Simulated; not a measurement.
The system is Th2SbN2.

```
Th Sb N
1.0
    -2.02450    2.02450    6.78500
     2.02450   -2.02450    6.78500
     2.02450    2.02450   -6.78500
Th Sb N
2 1 2
Direct
  0.65600 0.65600 0.00000
  0.34400 0.34400 0.00000
  0.00000 0.00000 0.00000
  0.75000 0.25000 0.50000
  0.25000 0.75000 0.50000
```

```yaml
Program: an electronic-structure code
Task: single point
Functional: PBE
Potentials_or_basis: built-in PAW
Cutoff: "420 eV (not typed: the program's choice for these potentials)"
k_mesh: 9 × 9 × 9
Occupations: fermi-dirac, width 0.05 eV
Spin: no spin polarisation
```

On this cell: pressure -4.2 GPa; largest force 2.702 eV/Å; band gap on the k mesh none (metal or under the smearing width).

The same run follows on a disturbed copy (atoms moved at random, drawn with an rms of 0.05 Å):

```
CELL_PARAMETERS angstrom
-2.02450 2.02450 6.78500
2.02450 -2.02450 6.78500
2.02450 2.02450 -6.78500
ATOMIC_POSITIONS crystal
Th 0.64957 0.65646 0.99506
Th 0.35255 0.35237 0.01013
Sb 0.98871 0.99711 0.99356
N 0.75177 0.24263 0.49687
N 0.25633 0.75845 0.50426
```

What does the disturbed cell give?

The energy (extrapolated to zero smearing) moves by +37.4 meV/atom; pressure -5.0 GPa; largest force 3.088 eV/Å; band gap on the k mesh none (metal or under the smearing width).

Forces in eV/Å, atoms in the order of the input:
```
Th  -0.019  0.147  3.084
Th  -0.150 -0.141 -3.070
Sb   0.008  0.093  0.323
N    0.318 -0.124 -0.015
N   -0.157  0.025 -0.323
```

Stress tensor (GPa, compression positive):
```
-3.97  0.03 -0.23
 0.03 -4.32 -0.38
-0.23 -0.38 -6.74
```

Caveats: spin-orbit coupling is left out, which moves the levels of the heavy elements; forces of over 1 eV/Å show positions far from the minimum, so gaps and moduli don't describe the material at rest (some runs).

Run times: of two timed runs behind this (PBE single point; inputs of 5 atoms), the shorter needed 9.9 s of wall time and the longer 76 s, on 2 threads of Arm Neoverse V1. Launch command: `dft run input.yaml --threads 2 --pin off --max-ram 5120MiB --backend cpu --events-out ev --progress --plain --runs-dir out`. The hosts were shared with other jobs. The program was a development build.
